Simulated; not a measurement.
185Re nuclear quadrupole resonance in ReF7

Cell: a Materials Project structure (computed, not necessarily an observed phase), atoms as given.

```cif
data_ReF7
_symmetry_space_group_name_H-M 'P-1'
_symmetry_Int_Tables_number 2
_cell_length_a 5.0583
_cell_length_b 5.0961
_cell_length_c 9.1488
_cell_angle_alpha 91.070
_cell_angle_beta 93.160
_cell_angle_gamma 114.326
loop_
_atom_site_label
_atom_site_type_symbol
_atom_site_symmetry_multiplicity
_atom_site_Wyckoff_symbol
_atom_site_fract_x
_atom_site_fract_y
_atom_site_fract_z
Re Re 2 i 0.1392 0.8696 0.7524
F3 F 2 i 0.8256 0.5806 0.6531
F5 F 2 i 0.4290 0.1595 0.8640
F7 F 2 i 0.9437 0.7291 0.9218
F9 F 2 i 0.2166 0.1505 0.6115
F11 F 2 i 0.3030 0.6349 0.8381
F13 F 2 i 0.3465 0.7830 0.6098
F15 F 2 i 0.8869 0.0527 0.7771
```

One atom of each set is listed.

Level of theory: DFT, r2SCAN, plane waves and PAW, scalar-relativistic, 500 eV cutoff, Γ-centred 5×5×3 k-points, Fermi–Dirac smearing 0.02 eV.

185Re: I = 5/2, Q = 2180 mb (year-2017 value). Static lattice, zero field.

(1) Predict the zero-field 185Re lines of each site.

(2) And for ¹⁸⁷Re (I = 5/2, Q = 2070 mb) on Re?

## Answers

(1) For I = 5/2 and η = 0 the lines are 3|C_Q|/20 and twice that; η pulls their ratio below 2.

```
site  atoms  V_zz (10²¹ V/m²)  C_Q (MHz)     η  line frequencies (MHz)
  Re      2              9.54        503  0.17             77.7, 150.0
```

(2) C_Q scales with Q to 478 MHz, with lines at 73.8, 142.5 MHz.

The largest force is 0.7 eV/Å, so the atoms aren't at the calculated equilibrium and relaxing them would move these values. Spin–orbit coupling is left out, which by the program's warning shifts gradients at and beside heavy atoms such as Re by some per cent, and by up to a factor of two.

The run took 1.7 min of wall time (1.7 min of CPU time) and 1.2 GiB at its peak, on 1 thread of Arm Neoverse V2 (aarch64; 8 cores open to the job, memory cap 2.5 GiB, no GPU), a shared host with a load of 0.3 a core.
